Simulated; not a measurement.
Input, command and steps of a relaxation.

```yaml
crystal:
  lattice:
    - [3.8880330091, 0.0, 0.0]
    - [0.0, 3.8880330091, 0.0]
    - [0.0, 0.0, 6.9061431485]
  atoms:
    - { symbol: Sr, position: [0.0, 0.0, 0.0] }
    - { symbol: Sr, position: [0.5, 0.5, 0.5] }
    - { symbol: C, position: [0.0, 0.0, 0.406931353] }
    - { symbol: C, position: [0.5, 0.5, 0.093068647] }
    - { symbol: C, position: [0.5, 0.5, 0.906931353] }
    - { symbol: C, position: [0.0, 0.0, 0.593068647] }
basis:
  ecutwfc: 420
kpoints:
  mp_grid: { grid: [8, 8, 4] }
hamiltonian:
  xc: pbesol
scf:
  occupations: { method: gaussian, width: 0.02 }
output:
  forces: true
  stress: true
  eigenvalues: true
relax:
  adjacent_minimum: "off"
  f_tol: 0.008
  max_steps: 40
  cell: { stress_tol: 0.015, fix: [a, b, gamma] }
```

```bash
dft run input.yaml --threads 1 --pin off --max-ram 2560MiB --backend cpu --events-out ev --progress --plain --runs-dir out
```

The calculation used DFT PBEsol, scalar-relativistic, plane waves, PAW.

Of 8 frames 7 are shown, positions in Å and forces in eV/Å; the SCF threshold varies from step to step. Steps run on the plane waves of an earlier cell, with a Pulay correction in the pressure. The basis is chosen afresh for the last frame, the zero of the energies, and at times for earlier ones too; energy and pressure can step there, also at an unchanged geometry. Where two frames share a geometry here, they differ by under 2 meV/atom and 0.3 GPa.

```xyz
6
Lattice="3.8880 0.0000 0.0000 0.0000 3.8880 0.0000 0.0000 0.0000 6.9061" Properties=species:S:1:pos:R:3:forces:R:3 pbc="T T T" step=1 free_energy_over_end_meV_per_atom=10.42 pressure_GPa=0.84
Sr    0.0000    0.0000    0.0000    0.0000    0.0000    0.0000
Sr    1.9440    1.9440    3.4531    0.0000    0.0000    0.0000
C     0.0000    0.0000    2.8103    0.0000    0.0000    1.7640
C     1.9440    1.9440    0.6427    0.0000    0.0000   -1.7640
C     1.9440    1.9440    6.2634    0.0000    0.0000    1.7640
C     0.0000    0.0000    4.0958    0.0000    0.0000   -1.7640
6
Lattice="3.8880 0.0000 0.0000 0.0000 3.8880 0.0000 0.0000 0.0000 6.6331" Properties=species:S:1:pos:R:3:forces:R:3 pbc="T T T" step=2 free_energy_over_end_meV_per_atom=5.92 pressure_GPa=5.63
Sr    0.0000    0.0000    0.0000    0.0000    0.0000    0.0000
Sr    1.9440    1.9440    3.3165    0.0000    0.0000    0.0000
C     0.0000    0.0000    2.6852    0.0000    0.0000    0.5112
C     1.9440    1.9440    0.6314    0.0000    0.0000   -0.5112
C     1.9440    1.9440    6.0017    0.0000    0.0000    0.5112
C     0.0000    0.0000    3.9479    0.0000    0.0000   -0.5112
6
Lattice="3.8880 0.0000 0.0000 0.0000 3.8880 0.0000 0.0000 0.0000 6.8122" Properties=species:S:1:pos:R:3:forces:R:3 pbc="T T T" step=3 free_energy_over_end_meV_per_atom=-0.11 pressure_GPa=3.95
Sr    0.0000    0.0000    0.0000    0.0000    0.0000    0.0000
Sr    1.9440    1.9440    3.4061    0.0000    0.0000    0.0000
C     0.0000    0.0000    2.7770    0.0000    0.0000   -0.0698
C     1.9440    1.9440    0.6291    0.0000    0.0000    0.0698
C     1.9440    1.9440    6.1831    0.0000    0.0000   -0.0698
C     0.0000    0.0000    4.0352    0.0000    0.0000    0.0698
6
Lattice="3.8880 0.0000 0.0000 0.0000 3.8880 0.0000 0.0000 0.0000 6.7931" Properties=species:S:1:pos:R:3:forces:R:3 pbc="T T T" step=4 free_energy_over_end_meV_per_atom=-0.29 pressure_GPa=4.08
Sr    0.0000    0.0000    0.0000    0.0000    0.0000    0.0000
Sr    1.9440    1.9440    3.3965    0.0000    0.0000    0.0000
C     0.0000    0.0000    2.7671    0.0000    0.0000    0.0057
C     1.9440    1.9440    0.6294    0.0000    0.0000   -0.0057
C     1.9440    1.9440    6.1636    0.0000    0.0000    0.0057
C     0.0000    0.0000    4.0260    0.0000    0.0000   -0.0057
6
Lattice="3.8880 0.0000 0.0000 0.0000 3.8880 0.0000 0.0000 0.0000 6.7899" Properties=species:S:1:pos:R:3:forces:R:3 pbc="T T T" step=5 free_energy_over_end_meV_per_atom=-0.30 pressure_GPa=4.13
Sr    0.0000    0.0000    0.0000    0.0000    0.0000    0.0000
Sr    1.9440    1.9440    3.3949    0.0000    0.0000    0.0000
C     0.0000    0.0000    2.7656    0.0000    0.0000   -0.0045
C     1.9440    1.9440    0.6294    0.0000    0.0000    0.0045
C     1.9440    1.9440    6.1605    0.0000    0.0000   -0.0045
C     0.0000    0.0000    4.0243    0.0000    0.0000    0.0045
6
Lattice="3.8880 0.0000 0.0000 0.0000 3.8880 0.0000 0.0000 0.0000 6.7899" Properties=species:S:1:pos:R:3:forces:R:3 pbc="T T T" step=6 free_energy_over_end_meV_per_atom=0.00 pressure_GPa=4.11
Sr    0.0000    0.0000    0.0000    0.0000    0.0000    0.0000
Sr    1.9440    1.9440    3.3949    0.0000    0.0000    0.0000
C     0.0000    0.0000    2.7656    0.0000    0.0000   -0.0061
C     1.9440    1.9440    0.6294    0.0000    0.0000    0.0061
C     1.9440    1.9440    6.1605    0.0000    0.0000   -0.0061
C     0.0000    0.0000    4.0243    0.0000    0.0000    0.0061
6
Lattice="3.8880 0.0000 0.0000 0.0000 3.8880 0.0000 0.0000 0.0000 6.7882" Properties=species:S:1:pos:R:3:forces:R:3 pbc="T T T" step=8 free_energy_over_end_meV_per_atom=0.00 pressure_GPa=4.12
Sr    0.0000    0.0000    0.0000    0.0000    0.0000    0.0000
Sr    1.9440    1.9440    3.3941    0.0000    0.0000    0.0000
C     0.0000    0.0000    2.7647    0.0000    0.0000    0.0000
C     1.9440    1.9440    0.6294    0.0000    0.0000    0.0000
C     1.9440    1.9440    6.1589    0.0000    0.0000    0.0000
C     0.0000    0.0000    4.0235    0.0000    0.0000    0.0000
```

The run took 42 s on 1 thread of Arm Neoverse V2, on a shared host, peak memory 0.39 GiB.